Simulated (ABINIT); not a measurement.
Runs of ABINIT 10.8.3 (patched build) on Li2S. The structure is cubic, space group Fm-3m (No. 225). Conventional cell: a = 5.689 Å, b = 5.689 Å, c = 5.689 Å, α = 90.00°, β = 90.00°, γ = 90.00°. Around S (site symmetry m-3m) lie 8 Li at 2.46 Å. Around Li (site symmetry -43m) lie 4 S at 2.46 Å. 

```tsv
task	level	potentials or basis	k mesh	cutoff (eV)	dispersion computed by	fine-grid cutoff	mesh quality	gap on the mesh (eV)	pressure (GPa)	V0 of scaled cells (Å³/atom)	B0 (GPa)
equation of state	RPBE+D3	JTH PAW PBE v2.0	8 × 8 × 8	544	simple-dftd3 1.7.0	1088.46 eV	not flagged	-	-	(b)	41
band structure	RPBE	JTH PAW PBE v2.0	8 × 8 × 8	544	-	1088.46 eV	not flagged	(a)	1.7	-	-
single point	r2SCAN	JTH PAW PBE v2.0	3 × 3 × 3	653	-	1251.72 eV	coarse	4.65	0.2	-	-
single point	LDA	JTH PAW LDA v2.0	5 × 5 × 5	544	-	1088.46 eV	not flagged	3.45	-2.9	-	-
band structure	PBEsol	PseudoDojo NC SR PBEsol v0.4.1 standard	8 × 8 × 8	1007	-	-	not flagged	3.22	-0.8	-	-
equation of state	AM05	JTH PAW PBE v2.0	8 × 8 × 8	544	-	1088.46 eV	not flagged	-	-	15.35	40
```

Alike in all rows: no spin polarisation; cell as given; smearing fermi-dirac 0.05 eV.

**Question.** Estimate the missing entries.

**Answer.** (a) 3.54; (b) 14.88.

Caveats: some runs use coarse meshes; the PAW data sets were made with another functional, which shifts forces and pressure a little (some runs); pressures at fixed basis lie under the slope of the energies (some runs); an odd mesh through Γ misses points on the zone boundary, where band edges often lie (some runs).

Runs at the PBE level aren't shown here.

Wall time of the runs with 3 atoms in the input: LDA single point, 4.4 s; r2SCAN single point, 22 s; RPBE band structure, 57 s; RPBE+D3 equation of state, 93 s; AM05 equation of state, 99 s; PBEsol band structure, 1.7 min. They ran on one thread of Arm Neoverse V1. Launch command of the longest: `abinit run.abi > log 2>&1`. Each time covers all that its run computed. The hosts were shared with other jobs, which can slow a run.
